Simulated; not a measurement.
# ZnS with Na replacing Zn — gradients around a point defect

Defect: Na replacing Zn, cell charge -1, 32 atoms; a supercell of ZnS (wurtzite type, P6_3mc) built from an entry of the Crystallography Open Database (COD), with the ions relaxed around the defect (PBE).

Space group P3m1 (No. 156); a = 7.6220, c = 12.4680 Å, γ = 120.00°.

| site | Wyckoff | site symmetry | x | y | z |
| --- | --- | --- | --- | --- | --- |
| Na | 1a | 3m. | 0.0000 | 0.0000 | 0.0164 |
| Zn2 | 1a | 3m. | 0.0000 | 0.0000 | 0.5012 |
| Zn3 | 3d | .m. | 0.0079 | 0.5040 | 0.9969 |
| Zn4 | 3d | .m. | 0.9971 | 0.4985 | 0.5033 |
| Zn9 | 3d | .m. | 0.1689 | 0.8311 | 0.2552 |
| Zn10 | 3d | .m. | 0.1678 | 0.8322 | 0.7514 |
| Zn15 | 1c | 3m. | 0.6667 | 0.3333 | 0.2473 |
| Zn16 | 1c | 3m. | 0.6667 | 0.3333 | 0.7566 |
| S17 | 1a | 3m. | 0.0000 | 0.0000 | 0.2165 |
| S18 | 1a | 3m. | 0.0000 | 0.0000 | 0.6880 |
| S19 | 3d | .m. | 0.0019 | 0.5010 | 0.1874 |
| S20 | 3d | .m. | 0.9963 | 0.4982 | 0.6883 |
| S25 | 3d | .m. | 0.1686 | 0.8314 | 0.4429 |
| S26 | 3d | .m. | 0.1724 | 0.8276 | 0.9333 |
| S31 | 1c | 3m. | 0.6667 | 0.3333 | 0.4358 |
| S32 | 1c | 3m. | 0.6667 | 0.3333 | 0.9425 |

One atom of each set is listed.

Level of theory: DFT, PBE, plane waves and PAW, scalar-relativistic, 420 eV cutoff, Γ-centred 3×3×2 k-points, Fermi–Dirac smearing 0.01 eV, cell charge -1.

V_zz is the principal component of the electric field gradient with the largest magnitude, η = (V_xx − V_yy)/V_zz and C_Q = eQV_zz/h.

Moments used: Q(23Na) = 104.0 mb; Q(33S) = -69.40 mb; Q(67Zn) = 122.0 mb.

The last gradient column comes from a run on the pure host: its own cell of 4 atoms at the same lattice, PBE, 10×10×6 k-points, ions relaxed with PBE. Small differences can come from the two k-meshes.

Question: What gradients do the nuclei at and around the defect feel?

Answer: The run is not spin-polarised.

| site | atoms alike | distance (Å) | to the next image (Å) | V_zz (10²¹ V/m²) | η | C_Q (MHz) | V_zz (η) in the pure host |
| --- | --- | --- | --- | --- | --- | --- | --- |
| Na | 1 | 0.00 | 7.62 | -0.54 | 0.00 | -1.37 | Zn 0.022 (0.00) |
| S17 | 1 | 2.49 | 8.02 | -10.62 | 0.00 | 17.8 | 0.19 (0.00) |
| S26 | 3 | 2.50 | 5.86 | -9.91 | 0.14 | 16.6 | 0.19 (0.00) |
| Zn9 | 3 | 3.72 | 6.52 | -1.72 | 0.13 | -5.08 | 0.022 (0.00) |
| Zn3 | 3 | 3.82 | 3.82 | 3.43 | 0.36 | 10.1 | 0.022 (0.00) |
| Zn10 | 3 | 3.98 | 6.68 | -2.33 | 0.07 | -6.87 | 0.022 (0.00) |
| S31 | 1 | 6.83 | 6.83 | 0.20 | 0.00 | -0.338 | 0.19 (0.00) |
| Zn4 | 3 | 7.17 | 7.17 | -0.71 | 0.19 | -2.10 | 0.022 (0.00) |

The nearest sites are listed, then the nearest (where missing) and the farthest of each element: 8 of 16 sites, with |V_zz| up to 1.46 on the others.

Against the pure host, among the host's own atoms, the gradient tensor moves most on S17 at 2.49 Å, by 10.81 along its most changed direction (V_zz from 0.19 to -10.62); on Zn4, the farthest listed (7.17 Å), it moves by 0.73. On S26 the largest value lies along another axis than in the host, so the two V_zz can't be compared directly. On S17 the defect's part outweighs the host's, and V_zz turns sign along the same axis.

The impurity has 4 S at 2.49–2.50 Å.

The defect repeats with the cell of 32 atoms, so it feels its images. Zn3, S31 and Zn4 lie about as near to a second image as to the first, so V_zz and η there (zeros too) aren't those beside a lone defect. The relaxation keeps the site symmetry 3m of the start, so the impurity can move only along its axis; a start off the site could end lower. A uniform background compensates the cell's charge.

Timing: of two timed runs behind this (inputs of 4 to 32 atoms), the shorter took 52 s of wall time and the longer 6.5 min, on one thread of Arm Neoverse N1 or Arm Neoverse V1. Launch command: `dft run input.yaml --threads 1 --pin off --max-ram 3072MiB --backend cpu --events-out ev --progress --plain --runs-dir out`. The machines were shared, so the times are rough. The program was a development build.
